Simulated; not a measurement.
## Stability checks on a candidate for SiP₂

It was relaxed at this level from a cell as deposited in COD.

Computed with an electronic-structure code, DFT PBE, scalar-relativistic, plane waves, PAW. The final run on the 12-atom cell used 420 eV, a Γ-centred 8×8×8 mesh, 0.10 eV smearing and no spin polarisation.

```cif
data_structure
_symmetry_space_group_name_H-M 'P 1'
_symmetry_Int_Tables_number 1
_cell_length_a 5.7432
_cell_length_b 5.7432
_cell_length_c 5.7432
_cell_angle_alpha 90.000
_cell_angle_beta 90.000
_cell_angle_gamma 90.000
_cell_volume 189.43
loop_
_atom_site_label
_atom_site_type_symbol
_atom_site_fract_x
_atom_site_fract_y
_atom_site_fract_z
_atom_site_occupancy
Si1 Si 0.00000 0.00000 0.00000 1
Si2 Si 0.50000 0.00000 0.50000 1
Si3 Si 0.50000 0.50000 0.00000 1
Si4 Si 0.00000 0.50000 0.50000 1
P1 P 0.39087 0.39087 0.39087 1
P2 P 0.10913 0.60913 0.89087 1
P3 P 0.89087 0.10913 0.60913 1
P4 P 0.60913 0.89087 0.10913 1
P5 P 0.60913 0.60913 0.60913 1
P6 P 0.89087 0.39087 0.10913 1
P7 P 0.10913 0.89087 0.39087 1
P8 P 0.39087 0.10913 0.89087 1
```

Formation energies are uncorrected and refer to the elements' standard structures at the same level. The references include black phosphorus.

Task: These tests were run: energy against the elements; random kick, then relaxation without symmetry; phonons at Γ. What do they show?

Result:

```tsv
test	result
energy against the elements	−0.14 eV/atom
random kick, then relaxation without symmetry	returns
phonons at Γ	lowest optical mode 168 cm⁻¹
```

It fails none of these tests. Competing phases weren't compared here. Phonons away from Γ weren't computed.

The reference form of P is held partly by dispersion forces, which this level lacks. The kick test ran on a coarse mesh. The run for the phonons used an 8×8×8 k mesh and Fermi–Dirac smearing of 0.15 eV.

Wall times, where recorded: PBE single point (12 atoms), 3.3 s; PBE cell relaxation (2 runs, 12 atoms), 16 to 39 s each; PBE phonon run, 7.5 min. They ran on one thread of Intel Xeon 6975P-C (Granite Rapids). Launch command: `dft run input.yaml --threads 1 --pin off --max-ram 2560MiB --backend cpu --events-out ev --progress --plain --runs-dir out`. This isn't a like-for-like benchmark. The hosts were shared, so the times are rough. The program was a development build.
